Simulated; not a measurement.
Runs of the program on VSe2. The structure is trigonal, space group P-3m1 (No. 164). Conventional cell: a = 3.355 Å, b = 3.355 Å, c = 6.134 Å, α = 90.00°, β = 90.00°, γ = 120.00°. Se (site symmetry 3m) is surrounded by 3 V at 2.47 Å. V (site symmetry -3m) has 6 Se at 2.47 Å as nearest neighbours.

```csv
spin,fixed moment (μB),pressure (GPa),moment (μB),largest force (eV/Å)
"collinear, ferromagnetic start",2.5,7.9,2.50,0.80
"collinear, ferromagnetic start",3.0,9.8,3.00,(a)
"collinear, ferromagnetic start",2.0,6.4,2.00,0.69
"collinear, ferromagnetic start",4.0,14.4,4.00,(b)
"collinear, ferromagnetic start",0.5,2.6,0.50,0.36
"collinear, ferromagnetic start",1.5,5.2,1.50,0.50
"collinear, ferromagnetic start",1.0,3.8,1.00,0.35
"collinear, program default start",0.0,2.0,0.00,0.36
```

Alike in all rows: task single point; level PBE; potentials or basis built-in PAW; cell as given; k mesh 8 × 8 × 4; cutoff (eV) 420; smearing fermi-dirac 0.05 eV.

Problem. Fill in the values left out.

Solution. (a) 0.89; (b) 1.56.

Caveats: this functional lacks dispersion, which binds the layers, so the pressure and a relaxed spacing across them are unreliable; the total moment is fixed, so each spin has its own Fermi level; the thresholds are loose for stress; forces of over 1 eV/Å show positions far from the minimum, so gaps and moduli don't describe the material at rest (some runs).

Cost: 8 timed runs behind this (PBE single point; inputs of 3 atoms) needed 2.7 to 7.1 s of wall time each (median 5.6 s), on 2 threads of Arm Neoverse V1. Launch command: `dft run input.yaml --threads 2 --pin off --max-ram 5632MiB --backend cpu --events-out ev --progress --plain --runs-dir out`. The hosts were shared, so the times are rough. The program was a development build.
